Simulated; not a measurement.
**CaF2 under changes of volume**

One of the cells (14.167 Å³/atom); the others are scaled copies at fixed shape and fractional positions:

```
Ca F
1.0
     3.74957    0.00000    0.00000
     0.00000    3.74957    0.00000
     0.00000    0.00000    3.02289
Ca F
1 2
Direct
  0.00000 0.00000 0.50000
  0.50000 0.00000 0.00000
  0.00000 0.50000 0.00000
```

The cell comes from a database or a generator and needn't be the stable form of this composition.

| Property | Result |
| --- | --- |
| Program | unnamed code |
| Functional | LDA |
| Potentials or basis | all-electron LAPW, scalar-relativistic |
| Cutoff | 231 eV (chosen from the basis error) |
| Basis error allowed | 0.002 eV/atom |
| k mesh | 7 × 7 × 9 |
| Occupations | fermi-dirac, width 0.05 eV |
| Spin | no spin polarisation |

```tsv
volume (Å³/atom)	energy over the lowest point (meV/atom)	pressure (GPa)
13.317	0.00	-3.8
13.600	8.23	-5.4
13.883	19.14	-6.9
14.167	32.42	-8.1
14.450	47.78	-9.2
14.733	64.98	-10.2
15.017	?	?
```

Problem. What does the run at 15.017 Å³/atom give?

Solution. Energy over the lowest point 83.80 meV/atom; pressure -11.1 GPa.

Worked out: A Birch-Murnaghan fit of order 3 (a polynomial in V^(-2/3)) to the other rows has no minimum within the range. It gives 83.90 meV/atom at 15.017 Å³/atom, against the run's 83.80, and -dE/dV = -11.1 GPa, against -11.1.

Energies are extrapolated to zero smearing.

The runs don't all hold the same shells in valence.

Run times: 7 timed runs behind this (LDA single point; inputs of 3 atoms) took 5.3 to 5.4 s of wall time each (median 5.3 s), on 2 threads of Arm Neoverse V1. Launch command: `dft run input.yaml --threads 2 --pin off --max-ram 8192MiB --backend cpu --events-out ev --progress --plain --runs-dir out`. The hosts were shared, so the times are rough. The program was a development build.
